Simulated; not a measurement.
Does relaxation matter for the field gradients of LiNbZnO4?

Start: an entry of the Crystallography Open Database (COD), taken as it stands.

Space group P4_322 (No. 95); a = 6.0804, c = 8.3988 Å.

```csv
site,Wyckoff,site symmetry,x,y,z
Li,4a,.2.,0.2254,0.0000,0.2500
Nb,4b,.2.,0.5000,0.2156,0.0000
Zn,4c,..2,0.2619,0.2619,0.6250
O13,8d,1,0.2637,0.0186,0.9951
O21,8d,1,0.2679,0.4794,0.0172
```

One atom of each set is listed.

All values are calculated (DFT, PBE, plane waves and PAW, scalar-relativistic, 420 eV cutoff, Γ-centred 4×4×3 k-points, Fermi–Dirac smearing 0.02 eV), not measured.

The largest force at the start is 0.45 eV/Å. Relaxing the ions at fixed cell moves them by 0.046 Å at most (atom 1, Li) and 0.029 Å rms. End positions:

Li (0.2179, 0.0000, 0.2500)
Nb (0.5000, 0.2133, 0.0000)
Zn (0.2581, 0.2581, 0.6250)
O13 (0.2619, 0.0171, 0.9979)
O21 (0.2651, 0.4818, 0.0162)

```json
{"site": "Li", "moved (Å)": "0.046", "first shell before": "6 O at 2.04–2.25 Å", "first shell after": "6 O at 2.01–2.28 Å", "V_zz before (10²¹ V/m²)": "0.064", "η before": "0.55"}
{"site": "Nb", "moved (Å)": "0.014", "first shell before": "6 O at 1.87–2.14 Å", "first shell after": "6 O at 1.88–2.17 Å", "V_zz before (10²¹ V/m²)": "1.79", "η before": "0.65"}
{"site": "Zn", "moved (Å)": "0.033", "first shell before": "4 O at 1.98 Å", "first shell after": "4 O at 1.97–1.98 Å", "V_zz before (10²¹ V/m²)": "1.09", "η before": "0.31"}
{"site": "O13", "moved (Å)": "0.028", "first shell before": "1 Nb at 1.87 Å, 1 Zn at 1.98 Å, 2 Li at 2.04–2.16 Å", "first shell after": "1 Nb at 1.88 Å, 1 Zn at 1.97 Å, 2 Li at 2.01–2.14 Å", "V_zz before (10²¹ V/m²)": "4.22", "η before": "0.64"}
{"site": "O21", "moved (Å)": "0.024", "first shell before": "1 Zn at 1.98 Å, 2 Nb at 1.98–2.14 Å, 1 Li at 2.25 Å", "first shell after": "1 Zn at 1.98 Å, 2 Nb at 1.99–2.17 Å, 1 Li at 2.28 Å", "V_zz before (10²¹ V/m²)": "4.04", "η before": "0.25"}
```

(1) How do the gradients change?

Answers

(1) 

| site | V_zz after | η after | change of V_zz |
| --- | --- | --- | --- |
| Li | 0.056 | 0.75 | -0.01 |
| Nb | 2.77 | 0.99 | +0.98 |
| Zn | 0.69 | 0.62 | -0.40 |
| O13 | 4.20 | 0.52 | -0.02 |
| O21 | 4.10 | 0.27 | +0.06 |

The largest change of V_zz is on Nb, from 1.79 to 2.77. In per cent, |V_zz| changes by +55 on Nb, -37 on Zn, 0 to +1 on O (all sites that start above 0.5). Where |V_zz| stays above 0.1, η moves most on Nb, from 0.65 to 0.99.

Without spin–orbit coupling (the program notes it for Nb) the gradients can shift by some per cent, and by up to a factor of two, as the program warns. With these PAW files V_zz is typically within 2 to 3 % of all-electron values, but misses above 10 % occur on Li.
Before: At this cell the principal stresses reach 5 GPa in size with PBE, which can matter for small gradients.

Of two timed runs behind this (inputs of 28 atoms), the shorter needed 40 s of wall time and the longer 2.6 min, on one thread of Intel Xeon 6975P-C (Granite Rapids). Launch command: `dft run input.yaml --threads 1 --pin off --max-ram 3072MiB --backend cpu --events-out ev --progress --plain --runs-dir out`. The hosts were shared, and the program was a development build.
